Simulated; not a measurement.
The following input was run with an electronic-structure code.

```yaml
crystal:
  lattice:
    - [3.1912119364, 0.0, 0.0]
    - [0.0, 3.1912119364, 0.0]
    - [0.0, 0.0, 3.1912119364]
  atoms:
    - { symbol: Ti, position: [0.5, 0.5, 0.5] }
    - { symbol: Mo, position: [0.0, 0.0, 0.0] }
basis:
  ecutwfc: 420
kpoints:
  mp_grid: { grid: [14, 14, 14] }
hamiltonian:
  xc: pbe
scf:
  occupations: { method: gaussian, width: 0.1 }
output:
  forces: true
  stress: true
  eigenvalues: true
```

It can be run as
```bash
dft run input.yaml --threads 1 --pin off --backend cpu --events-out ev --progress --plain --runs-dir out  # memory cap (--max-ram) not shown
```

Method: DFT PBE, scalar-relativistic, plane waves, PAW.

Abridged output:

```
Pseudopotentials: kind: paw
Pseudopotential: Ti, paw, valence charge 12, recommended cutoff 420 eV (normal)
Pseudopotential: Mo, paw, valence charge 14, recommended cutoff 420 eV (normal)
Functional definition: PBE
Crystal: 2 atoms, lattice volume = 32.499 Å³
Basis set: ecut = 420 eV, 619 PW (Γ), exchange–correlation on 48×48×48 points (8 copies of the dense FFT grid, shifted against one another)
Bands: 17, of which v1, the nominal top of the filled ones, is band 13 counted from 1 (12 counted from 0)
Symmetry: 48 space group operations
Space group: Pm-3m (ITA 221), of the structure as read, at distance tolerance 3.2e-5 Å
k-points: 120 of 2744
Initial density: superposition of atomic densities (neutral atoms: chi_scale 0, normalization atom), corrected by the library's trained network
Initial wavefunctions: pseudopotential atomic-orbital guess
Functional: x = pbe(κ = 0.804, μ = 0.21951497), c = pbe(β = 0.06672455)
SCF iter   1: F=—  HF=-7455.752715 eV  |F-HF|=—  |Δ(HF+E_count)|=         —  Δρ=8.17e-3  dr2=3.39e-2  ethr=1.77e-3  ⟨swp⟩=4.8  Hψ=8534  notcnv=0
SCF iter   2: F=—  HF=-7455.752182 eV  |F-HF|=—  |Δ(HF+E_count)|=   5.33e-4  Δρ=6.16e-3  dr2=2.20e-2  ethr=1.30e-4  ⟨swp⟩=1.0  Hψ=3004  notcnv=0
SCF iter   3: F=—  HF=-7455.750268 eV  |F-HF|=—  |Δ(HF+E_count)|=   1.91e-3  Δρ=1.07e-3  dr2=3.74e-4  ethr=8.48e-5  ⟨swp⟩=1.9  Hψ=2278  notcnv=0
SCF iter   4: F=—  HF=-7455.750196 eV  |F-HF|=—  |Δ(HF+E_count)|=   7.20e-5  Δρ=2.75e-4  dr2=2.08e-5  ethr=1.44e-6  ⟨swp⟩=2.0  Hψ=3368  notcnv=0
SCF iter   5: F=—  HF=-7455.750177 eV  |F-HF|=—  |Δ(HF+E_count)|=   1.83e-5  Δρ=6.35e-5  dr2=1.70e-6  ethr=8.01e-8  ⟨swp⟩=3.0  Hψ=3583  notcnv=0
SCF iter   6: F=-7455.750177 eV  HF=-7455.750177 eV  |F-HF|=2.94e-9  |Δ(HF+E_count)|=   5.98e-8  Δρ=8.75e-6  dr2=1.40e-8  ethr=3.85e-10  ⟨swp⟩=3.2  Hψ=7730  notcnv=0
SCF 1 converged in 6 iterations: F = -7455.750177 eV  dr2 = 1.40e-8
SCF converged after 6 iterations
Free energy (F): -7455.750177 eV
Harris-Foulkes:  -7455.750177 eV  (|F-HF|=2.94e-9)
Internal energy: -7455.730937 eV  (E = F + TS)
E sigma→0 (E₀):  -7455.740557 eV
Entropy (-TS):   -0.019241 eV (-9.620 meV/atom)
Fermi energy:    16.734101 eV
--- Per-component energies (eV) ---
  E_band       = -214.956990
  E_kinetic    = 714.291640
  E_local      = -1599.667326  (includes V_loc(G=0)·N_el)
  E_nonlocal   = 151.566219
  E_hartree    = 592.589325
  E_xc         = -280.983194
  E_vxc        = -350.998615  (∫ρ·V_xc dr)
  E_paw        = -4249.153308  (= ΣΔE_a)
  E_vpaw       = -315.324038  (= ΣTr[D̂ρ^β])
  E_aug_tail   = 0.000153  (compensation charges beyond the density's cutoff)
  E_ewald      = -2784.374445
  E_smearing   = -0.019241  (= −TS)
--- Forces (eV/Å), atoms counted from 1 ---
  atom   1  Ti     0.00000000     0.00000000     0.00000000
  atom   2  Mo     0.00000000     0.00000000     0.00000000
--- Stress (GPa, compression-positive) ---
       -4.075472       0.000000       0.000000
        0.000000      -4.075472       0.000000
        0.000000       0.000000      -4.075472
  P = ⅓ Tr σ = -4.0755 GPa (-40.755 kbar)
--- Band table (eV; the first three rows and the last of 120) ---
  k-point 0: bands = ["-43.4144", "-39.4238", "-17.4654", "-17.4654", "-17.4654", "-15.5688", "-15.5688", "-15.5688", "10.6022", "13.3385", "13.3385", "17.0709", "17.0709", "17.0709", "19.5617", "19.5617", "21.1792"]
  k-point 1: bands = ["-43.4133", "-39.4236", "-17.4737", "-17.4616", "-17.4616", "-15.5804", "-15.5717", "-15.5717", "10.7029", "13.3912", "13.4138", "17.0558", "17.0558", "17.1115", "19.4543", "19.5998", "20.9452"]
  k-point 2: bands = ["-43.4101", "-39.4229", "-17.4970", "-17.4508", "-17.4508", "-15.6128", "-15.5799", "-15.5799", "10.9971", "13.5478", "13.6263", "17.0172", "17.0172", "17.2319", "19.1468", "19.7090", "20.3955"]
  k-point 119: bands = ["-43.3562", "-39.3905", "-17.5891", "-17.5891", "-17.5891", "-15.7716", "-15.7716", "-15.7716", "14.7882", "14.7882", "14.7882", "16.4184", "16.4184", "16.4184", "19.9055", "19.9055", "20.2360"]
```

Self-consistency was reached.

Spin polarisation was left out, and a magnetic state may lie lower.

The PBE single point behind this (2 atoms in its input) took 3.7 s on one thread (processor not recorded). The program was a development build.
